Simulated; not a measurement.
V₂H: checking dH/dP = V

Theory: DFT r2SCAN, scalar-relativistic, plane waves, PAW. Run with 500 eV cutoff, 18×18×10 k-mesh, Gaussian smearing of 0.10 eV, no spin polarisation.

The relaxed crystal:

```
CELL_PARAMETERS angstrom
2.21115 -1.46603 -0.03321
2.21115 1.46603 -0.03321
-0.48991 0.00000 4.40027
ATOMIC_POSITIONS crystal
V 0.76989 0.76989 0.73298
V 0.23011 0.23011 0.26702
H 0.50000 0.50000 0.00000
```

Cell and atoms were relaxed at each target pressure within the start's symmetry (C2/m), at zero temperature; other phases can be more stable under pressure. H = E + PV with P the target; E is the free energy at the smearing used, whose derivative the pressure is, per atom and counted from zero pressure.

| P (GPa) | V (Å³/atom) | E − E0 (meV) | H − H0 (meV) |
| --- | --- | --- | --- |
| 0 | 9.493 | 0.0 | 0.0 |
| 1 | 9.447 | 0.1 | 59.1 |
| 4 | 9.315 | 2.2 | 234.7 |
| 12 | 8.999 | 17.7 | 691.8 |
| 25 | 8.578 | 65.8 | 1404.3 |
| 50 | 7.963 | 207.1 | 2692.2 |
| 90 | 7.272 | 503.8 | 4588.6 |

Task: Thermodynamics gives dH/dP = V along a relaxed path. Integrate V over P by the trapezoid rule and compare with the computed enthalpies.

Result: With 1 eV/Å³ = 160.22 GPa, each step adds the mean volume times ΔP / 160.22:
```csv
P (GPa),∫V dP (meV),H − H0 (meV),difference (meV)
1,59.1,59.1,0.0
4,234.8,234.7,0.0
12,692.0,691.8,0.2
25,1405.1,1404.3,0.9
50,2695.6,2692.2,3.5
90,4597.4,4588.6,8.8
```

V(P) curves upward, so the trapezoid rule runs high; integrating a smooth curve through the same points (P as a polynomial of degree 4 in ln V) puts that excess at about 8.9 meV at 90 GPa, against the 8.8 meV found.

Task: At 90 GPa, how much of the enthalpy change is stored energy and how much is the PV term?

Result: E rises by 504 meV/atom and PV is 90 × 7.272 / 160.22 = 4085 meV/atom, so PV makes 89 % of ΔH. So between rival structures at high pressure a small difference in volume can outweigh the difference in energy: 1 % of this volume is worth 40.8 meV/atom at this pressure.

Task: What bulk modulus do the lowest pressures give?

Result: From the pressures that the runs reached, -1.01 GPa (9.541 Å³) and 1.01 GPa (9.447 Å³), B = −ΔP/Δln V = 2.02 / 0.0099 = 203 GPa, a mean over that range.

Cost: 8 runs of about 32 core-minutes in all, on Arm Neoverse V1 (shared hosts).